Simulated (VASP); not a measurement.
# FeSi2 (Linzhiite) (P4/mmm) in VASP: further runs, part 2 of 2

VASP 6.6.1.

## Step 5: Single point, r2SCAN, collinear spin, ferromagnetic start

The input, INCAR:

```
  PREC = Normal
  ENCUT = 550
  EDIFF = 1E-6
  ISMEAR = 0
  SIGMA = 0.05
  LREAL = False
  LASPH = True
  NELM = 100
  ALGO = Normal
  ISIF = 2
  LWAVE = False
  LCHARG = False
  ISPIN = 2
  MAGMOM = 3 0 0
  LORBIT = 11
  LMAXMIX = 4
  METAGGA = R2SCAN
  LMIXTAU = True
  NBANDS = 19
  ADDGRID = False
```

The input, KPOINTS:

```
regular mesh
0
Gamma
  7 7 4
```

The input, POSCAR:

```
FeSi2
1.0
    2.6840000000      0.0000000000      0.0000000000
    0.0000000000      2.6840000000      0.0000000000
    0.0000000000      0.0000000000      5.1280000000
Fe Si
1 2
Direct
    0.0000000000      0.0000000000      0.0000000000
    0.5000000000      0.5000000000      0.7300000000
    0.5000000000      0.5000000000      0.2700000000
```

Started as:

```
$ cat potpaw_PBE.64/Fe/POTCAR potpaw_PBE.64/Si/POTCAR > POTCAR
$ mpirun -np 1 vasp_std > vasp.out
```

The run converged, but some of its settings lie outside the range that counts as converged, so its numbers aren't taken as properties of the crystal.

Results:

```yaml
Free_energy: -32.5581 eV
Pressure: -0.6 GPa
Largest_force: 0.146 eV/Å
Band_gap_on_the_k_mesh: none (metal or under the smearing width)
Net_moment: 0.20 μB per cell
Site_moments: Fe +0.25; Si -0.01 μB
Valence_electrons_inside_the_program's_atomic_spheres: Fe 7.89; Si 1.63
```

Caveat: the PAW data sets were made with another functional, which shifts forces and pressure a little.
